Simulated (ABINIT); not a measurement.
Crystal: CsBr.

```xyz
2
Lattice="4.3256 0.0000 0.0000 0.0000 4.3256 0.0000 0.0000 0.0000 4.3256" Properties=species:S:1:pos:R:3 pbc="T T T"
Cs    0.0000    0.0000    0.0000
Br    2.1628    2.1628    2.1628
```

The cell comes from a database or a generator and needn't be the stable form of this composition.

Base run:

| Property | Result |
| --- | --- |
| Program | ABINIT 10.8.3 (patched build) |
| Functional | PBEsol |
| Potentials or basis | PseudoDojo NC SR PBEsol v0.4.1 standard |
| Cutoff | 680 eV |
| k mesh | 6 × 6 × 6 |
| Occupations | fermi-dirac, width 0.05 eV |
| Spin | no spin polarisation |

Its results: band gap on the k mesh 4.23 eV, indirect (least direct gap 4.24 eV); pressure -0.8 GPa.

**Question.** The run is repeated on the same cell with these changes: functional from PBEsol to PBE; potentials or basis from PseudoDojo NC SR PBEsol v0.4.1 standard to JTH PAW PBE v2.0; cutoff from 680 eV to 544 eV. What comes out?

**Answer.** Band gap on the k mesh 4.41 eV, indirect (least direct gap 4.41 eV); pressure 0.5 GPa.

Caveats: spin-orbit coupling is left out, which moves the levels of the heavy elements.

Wall-clock times with 2 atoms in the input: PBE band structure, 10 s; PBEsol single point, 11 s. They ran on 4 MPI ranks of Intel Xeon 6975P-C (Granite Rapids). Launch command: `mpirun --bind-to none -np 4 abinit run.abi > log 2>&1`. This isn't a like-for-like benchmark. The hosts were shared with other jobs, which can slow a run.
